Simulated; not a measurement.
Ga on a Si site in SiO2, calculated

All numbers are calculated (PBEsol, collinear spin where a state has unpaired electrons to hold, no spin-orbit coupling; PAW set soft_2, 420 eV, k-mesh 2×2×2 shifted by half a step), not measured.

The relaxed host crystal (Kohn–Sham gap 5.82 eV over the whole zone):

```xyz
6
Lattice="-2.4909 2.4909 3.6677 2.4909 -2.4909 3.6677 2.4909 2.4909 -3.6677" Properties=species:S:1:pos:R:3 pbc="T T T"
Si    0.0000    0.0000    0.0000
Si    0.0000    2.4909    1.8339
O     0.4804    1.2454    0.9169
O     1.2454    2.9713    2.7508
O    -1.2454    2.0105    2.7508
O    -0.4804    3.7363    0.9169
```

Supercell of 24 atoms, rows of the matrix [[-1,-1,-2],[1,-1,0],[-1,-1,0]] times the cell vectors; Ga on a Si site at (0.000, 0.000, 0.000) in fractions of the cell above. Atoms are relaxed at the host's cell; charged cells sit in a uniform background. The cell loses 1 of its 8 Si, so this is a heavily doped crystal.

How does the lattice relax around the defect, and where do the electrons go?

Distances from the Ga atom (Å), by shell of the perfect crystal:

| shell | perfect crystal | charge 0 | charge -1 |
| --- | --- | --- | --- |
| 4 O | 1.62 | 1.82 | 1.81 |
| 4 Si | 3.09 | 3.11 | 3.10 |

```tsv
charge	moment of the cell (μB)	moment on Ga (μB)	gap of the cell on the mesh (eV)	carriers
0	1.00	0.01	0.06	in a band of the host or near its edge
-1	0.00	0.00	6.20	none in the bands
```

On this mesh the host's own supercell has a gap of 6.78 eV.

What do these numbers say about the valence and the carriers?

At charge 0 a carrier lies in a band of the host or at its edge (levels aligned by the semicore states), so it isn't shown to be bound to the defect (semilocal functionals spread carriers too far and can miss a bound one), and no level is taken from that state.

No formation energy is given, since the neutral cell holds a carrier in a band.

Caveats: semilocal functionals make gaps too small, which shifts levels too; small supercell, so energies and levels can be off by tenths of an eV; the atoms kept the symmetry of the start, so a distorted state could lie lower.

Gallium acts as trivalent Ga on a tetravalent Si site, leaving the neutral cell one electron short. The cell moment of 1.00 μB with only 0.01 μB on Ga argues against an open-shell Ga ion; the hole probably sits in the nonbonding O 2p states that form the valence-band top of silica. Adding an electron fills it and barely changes the Ga–O distance, as expected for a hole spread over many oxygens.

The larger Ga ion pushes its oxygens out from 1.62 to about 1.8 Å, while the Si shell hardly moves. This suggests that the soft Ga–O–Si angles close to absorb the misfit. The smaller gap at charge -1 than in the host may reflect O 2p states raised by the negative centre or a lowered Ga-derived conduction state; the gap alone can't distinguish them.

The related Al centre in quartz is known to trap its hole on one oxygen with a lengthened bond. The four equal Ga–O distances show no such polaron, probably because self-interaction error and the retained symmetry both disfavour it.

Timing: 6 of the runs behind this took 1.1 to 31 s of wall time each (median 7.1 s), on 8 threads of Arm Neoverse V1. For example: PBEsol single point (24 atoms), 1.1 s; PBEsol cell relaxation (6 atoms), 7.9 s; PBEsol relaxation (2 runs, 24 atoms), 6.2 to 21 s each; PBEsol phonon run, 31 s. Launch command: `dft run input.yaml --threads 8 --pin off --max-ram 16384MiB --backend cpu --events-out ev --progress --plain --runs-dir out`. This isn't a like-for-like benchmark. The machines were shared, so the times are rough. The program was a development build.
